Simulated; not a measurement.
# Ti2O3: predicting SCF behaviour

We look at Ti2O3: an experimental structure (space group R-3c), with 10 atoms per cell. Source: COD entry 9008082; the sample's temperature and pressure aren't taken into account, and it need not be the stable phase.

```xyz
10
Lattice="2.5745 1.4864 4.5473 -2.5745 1.4864 4.5473 0.0000 -2.9728 4.5473" Properties=species:S:1:pos:R:3 pbc="T T T"
Ti    0.0000    0.0000   11.5275
Ti    0.0000    0.0000    8.9355
Ti    0.0000    0.0000    2.1145
Ti    0.0000    0.0000    4.7065
O    -0.9423   -1.4864    5.6842
O     1.7584   -0.0728    5.6842
O    -0.8161    1.5592    5.6842
O     0.9423    1.4864    7.9578
O    -1.7584    0.0728    7.9578
O     0.8161   -1.5592    7.9578
```

Site labels below count the atoms in this order, from 1.

Level of theory: DFT, PBE, PAW, plane waves, scalar-relativistic (development build ahead of 0.2.0).

```yaml
Plane-wave_cutoff: 420 eV
k-point_mesh: 4×4×4 (Γ-centred)
Occupations: Gaussian smearing, 0.05 eV
Valence_electrons: 84
Spin: collinear, starting moments Ti1 1.00, Ti2 -1.00, Ti3 -1.00, Ti4 1.00 μB
```

The starting density is a sum of atomic densities. β is the mixing step of the charge; the magnetisation has a step of its own, which the program sets unless it is named.

A semilocal functional without U tends to delocalise d and f electrons, and can give a metal where the real compound is an insulator. Only one magnetic start was run, with no search, so the state need not be the lowest.

Default run: converged in 19 iterations, non-magnetic, no gap on the k-mesh. The search for lower states is off, and runs that name a mixer don't switch to direct minimisation.

**Question.** Outcome with Broyden, β 0.4, magnetisation mixing 1.6 (limit 60 iterations)?

**Answer.** Converged in 16 iterations: the same free energy.

**Question.** Change to Broyden, β 0.7, history 4, no preconditioner (limit 60 iterations). Does it converge, and to what?

**Answer.** Converged in 22 iterations: the same free energy.

**Question.** What happens with linear mixing, β 0.5, no preconditioner (limit 60 iterations)?

**Answer.** Not converged after 60 iterations. The residual grows instead of falling: it starts at 4.5e+00 eV and lies around 3e+02 eV in the last third of the run, so the iteration is unstable (each step overshoots).

**Question.** Rank these settings by the iterations they needed, fewest first.
A. Broyden, β 0.7, history 4, no preconditioner
B. Broyden, β 0.7, preconditioner local Kerker
C. default SCF settings
D. Anderson, β 1.0, history 4, no preconditioner
E. Broyden, β 0.4, magnetisation mixing 1.6

**Answer.** B (14), E (16), C (19), A (22), D (32).

Launched as:
```sh
dft run input.yaml --threads 2 --pin off --max-ram 5120MiB --backend cpu --events-out ev --progress --plain --runs-dir out
```

Machine: 2 threads of Arm Neoverse N1 (shared host).

**Question.** Estimate the wall time and peak memory of the default run on this machine.

**Answer.** 30 s, 0.42 GiB (19 iterations, 13 k-points after symmetry).
